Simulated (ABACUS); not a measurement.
The system is Sb2Au.

```
Au Sb
1.0
     0.00000    3.32800    3.32800
     3.32800    0.00000    3.32800
     3.32800    3.32800    0.00000
Au Sb
1 2
Direct
  0.00000 0.00000 0.00000
  0.75000 0.75000 0.75000
  0.25000 0.25000 0.25000
```

```yaml
Program: ABACUS 3.10.1
Task: single point
Functional: PBE
Potentials_or_basis: PseudoDojo NC SR 0.4.1 PBE standard
Cutoff: 1102 eV
Density_cutoff: 4408 eV
Basis: plane waves
k_mesh: 7 × 7 × 7
Occupations: fermi-dirac, width 0.05 eV
Spin: no spin polarisation
```

On this cell: pressure 9.3 GPa; largest force zero by symmetry; band gap on the k mesh none (metal or under the smearing width).

The same run follows on a disturbed copy (atoms moved at random, drawn with an rms of 0.05 Å):

```
Au Sb
1.0
     0.00000    3.32800    3.32800
     3.32800    0.00000    3.32800
     3.32800    3.32800    0.00000
Au Sb
1 2
Direct
  0.00084 0.00497 0.99312
  0.74537 0.76499 0.74003
  0.23941 0.26273 0.25295
```

Problem. What changes?

Solution. The energy (extrapolated to zero smearing) moves by +3.0 meV/atom; pressure 9.4 GPa; largest force 0.240 eV/Å; band gap on the k mesh none (metal or under the smearing width).

Forces on the atoms (eV/Å):
```
Au   0.178 -0.065  0.003
Sb   0.039  0.114 -0.092
Sb  -0.217 -0.049  0.089
```

Stress tensor (GPa, compression positive):
```
 9.35  0.12 -0.12
 0.12  9.37 -0.20
-0.12 -0.20  9.37
```

Of two timed runs behind this (PBE single point; inputs of 3 atoms), the shorter needed 12 s of wall time and the longer 1.9 min, on 4 MPI ranks of AMD EPYC 9R45 (Zen 5). Launch command: `OMP_NUM_THREADS=1 mpirun -np 4 abacus > log`. The hosts were shared with other jobs, which can slow a run.
